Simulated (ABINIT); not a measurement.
A run of ABINIT 10.8.3 (patched build) is set up as follows.

run.abi

```
# Pseudopotentials
pp_dirpath "./"
pseudos "Pd.upf, Ge.upf"

# Structure
acell 7.8272890719 7.8272890719 7.8272890719
rprim
     1.0000000000     0.0000000000     0.0000000000
     0.0000000000     1.0000000000     0.0000000000
     0.0000000000     0.0000000000     1.0000000000
ntypat 2
znucl 46 32
natom 4
typat 1 2 2 2
xred
     0.0062200000    -0.0041410000    -0.0168690000
     0.5003990000     0.4962790000     0.0000570000
     0.4994620000     0.0056850000     0.4990230000
     0.0096160000     0.4934890000     0.5061080000
chkprim 0
chksymtnons 0
tolsym 1.0e-6

# Plane-wave basis
ecut 41.0

# k points
kptopt 1
ngkpt 7 7 7
nshiftk 1
shiftk 0.0 0.0 0.0

# Exchange and correlation
ixc -116133

# Bands and occupations
nband 36
occopt 3
tsmear 0.00183747

# SCF cycle
nstep 100
tolvrs 1.0e-10

# Output
iomode 3
prtwf 0
prtden 0
prteig 0
prtebands 0
```

Potentials or basis: PseudoDojo NC SR PBEsol v0.4.1 standard.

Launch:

```console
$ abinit run.abi > log 2>&1
```

Predict the band gap on the k mesh.

none (metal or under the smearing width).

Estimate the pressure.

-4.6 GPa.

Estimate the largest force.

0.134 eV/Å.

Forces on the atoms (eV/Å):
```
Pd  -0.023 -0.043 -0.044
Ge   0.063  0.064  0.100
Ge   0.067 -0.092 -0.022
Ge  -0.107  0.072 -0.034
```

The PBEsol single point behind this (4 atoms in its input) took 31 min of wall time on one thread of Arm Neoverse V1. The host was shared with other jobs.
